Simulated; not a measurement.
The system is TiBr2.

```
CELL_PARAMETERS angstrom
3.62900 0.00000 0.00000
-1.81450 3.14281 0.00000
0.00000 0.00000 6.49200
ATOMIC_POSITIONS crystal
Br 0.66667 0.33333 0.75000
Br 0.33333 0.66667 0.25000
Ti 0.00000 0.00000 0.00000
```

| Quantity | Value |
| --- | --- |
| Program | unnamed code |
| Task | relaxation of cell and atoms |
| Functional | r2SCAN |
| Potentials or basis | built-in PAW |
| Cutoff | 500 eV (not typed: the program's choice for these potentials) |
| k mesh | 8 × 8 × 4 |
| Occupations | fermi-dirac, width 0.05 eV |
| Spin | no spin polarisation |
| Hubbard terms | Ti d U = 8 eV |

At the start: volume 24.68 Å³/atom.

**Question.** How do energy, volume and symmetry change on relaxing?

**Answer.** It ends after 6 steps and the volume is 29.25 Å³/atom (+18.5 %); space group P-3m1 (No. 164, to 0.05 Å).

Step by step:
```
step  energy change (eV)  largest force (eV/Å)  volume (Å³)
   1              0.0000                0.3211        74.04
   2             -0.2013                0.1210        82.17
   3             -0.2287                0.1893        87.97
   4             -0.2347                0.0111        87.77
   5             -0.2347                0.0000        87.75
   6             -0.2389                0.0001        87.75
```

Final structure:
```
Br Ti
1.0
     3.92486    0.00000    0.00000
    -1.96243    3.39903    0.00000
     0.00000    0.00000    6.57731
Br Ti
2 1
Direct
  0.66667 0.33333 0.76411
  0.33333 0.66667 0.23589
  0.00000 0.00000 0.00000
```

Caveat: the volume moved by over 15 %; the plane-wave basis is chosen anew once the cell has moved, so the energies of steps on either side of that aren't comparable; U without spin polarisation on a metal has little footing; the PAW data sets come from PBE, with cores solved anew for the run's functional, which leaves a small shift of forces and pressure.

The r2SCAN+U cell relaxation behind this (3 atoms in its input) took 34 s on 2 threads of Arm Neoverse V1, with a peak memory of 0.62 GiB. Command: `dft run input.yaml --threads 2 --pin off --max-ram 5632MiB --backend cpu --events-out ev --progress --plain --runs-dir out`. The host was shared, and the program was a development build.
